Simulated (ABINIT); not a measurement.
Be2C:

```
C Be
1.0
     0.00000    2.16500    2.16500
     2.16500    0.00000    2.16500
     2.16500    2.16500    0.00000
C Be
1 2
Cartesian
  0.0000 0.0000 0.0000
  3.2475 3.2475 3.2475
  1.0825 1.0825 1.0825
```

Program: ABINIT 10.8.3 (patched build). Alike in all runs: no spin polarisation; cell as given. Hardware: 4 MPI ranks on Arm Neoverse V1, on a shared host.

Question: Order these runs on this cell by their wall time, lowest first.
A. task single point; level PBE-EpsX; potentials or basis SPMS NC PBE v1.0; k mesh 8 × 8 × 8; cutoff (eV) 816; smearing fermi-dirac 0.05 eV; most SCF steps 60; thinning of the exchange mesh (fockdownsampling) 2 × 2 × 2; dielectric constant that sets the share 6.94906
B. task single point; level PBE; potentials or basis PseudoDojo NC SR PBE v0.4.1 standard; k mesh 8 × 8 × 8; cutoff (eV) 952; smearing fermi-dirac 0.05 eV
C. task dielectric tensor; level PBE; potentials or basis PseudoDojo NC SR PBE v0.4.1 standard; k mesh 6 × 6 × 6, with 4 shifts; cutoff (eV) 952; smearing fixed; stop of the response cycle (tolvrs) 1e-08; acoustic sum rule (asr) 1

Answer: B (3.9 s), C (72 s), A (330 s).
